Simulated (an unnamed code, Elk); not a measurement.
# Where the states of Hf lie

Space group Im-3m (No. 229). a = 3.535 Å, b = 3.535 Å, c = 3.535 Å, α = 90.00°, β = 90.00°, γ = 90.00°
```tsv
atom	site	symmetry	x	y	z
Hf	2a	m-3m	0.0000	0.0000	0.0000
```

The runs use the primitive cell with vectors (-1.767, 1.767, 1.767), (1.767, -1.767, 1.767), (1.767, 1.767, -1.767) Å, to which the k mesh refers.

Structure from Materials Project entry mp-100 (possibly hypothetical), not relaxed further.

Spin–orbit coupling is left out, though it moves levels of the heavy atoms by tenths of an eV or more.

Level of theory: DFT, PBE, all-electron APW+lo, Dirac cores, scalar-relativistic bands (Elk 11.2.3 with local patches).

The runs use a Γ-centred 13×13×13 k mesh, Fermi–Dirac smearing of 0.0816 eV, R·Kmax = 8 on the mean sphere radius, lmax = 10, no spin polarisation; the unnamed code's LAPW agrees with Elk's plain run of this crystal in finding no gap (where the two part, Elk's levels and gaps are left out).

States per eV and cell, averaged over 0.6 eV, from -7.3 to 5.9 eV, with energies (bin centres) from the Fermi level; empty bins are left out. The partial columns, the largest 4 alone, are parts inside the muffin-tin spheres by angular momentum, or the part between the spheres (interstitial), summed over atoms of an element.

```tsv
E (eV)	total	Hf d	interstitial	Hf p	Hf s
-7.1	0.01	0.00	0.01	0.00	0.00
-6.5	0.06	0.00	0.03	0.00	0.02
-5.9	0.10	0.00	0.05	0.00	0.04
-5.3	0.13	0.00	0.07	0.01	0.05
-4.8	0.18	0.01	0.10	0.01	0.06
-4.2	0.25	0.02	0.14	0.02	0.08
-3.6	0.44	0.08	0.22	0.03	0.11
-3.0	0.66	0.18	0.32	0.04	0.13
-2.4	0.85	0.30	0.39	0.05	0.10
-1.9	0.86	0.37	0.38	0.05	0.06
-1.3	0.41	0.19	0.18	0.03	0.01
-0.7	1.53	0.81	0.59	0.11	0.00
-0.1	1.95	1.02	0.73	0.16	0.01
0.5	1.65	0.86	0.61	0.15	0.01
1.0	0.80	0.51	0.23	0.04	0.01
1.6	0.29	0.19	0.08	0.01	0.01
2.2	0.38	0.25	0.10	0.01	0.01
2.8	0.76	0.51	0.20	0.03	0.02
3.3	0.97	0.69	0.22	0.03	0.01
3.9	1.21	0.90	0.24	0.03	0.02
4.5	1.26	0.99	0.22	0.02	0.02
5.1	2.33	1.84	0.36	0.05	0.06
5.7	1.08	0.79	0.19	0.06	0.03
```

(1) Which of the resolved shells contributes most within 0.3 eV of the Fermi level?

(2) Where is the centre of the filled Hf d states between -15 eV and the top of the filled states?

Answers

(1) Hf d, with 51 % of all states there; Hf p follows with 9 %.

(2) -1.26 eV from the Fermi level.

Wall times: unnamed code, 14 s, on one thread (processor not recorded). The unnamed code was a development build.
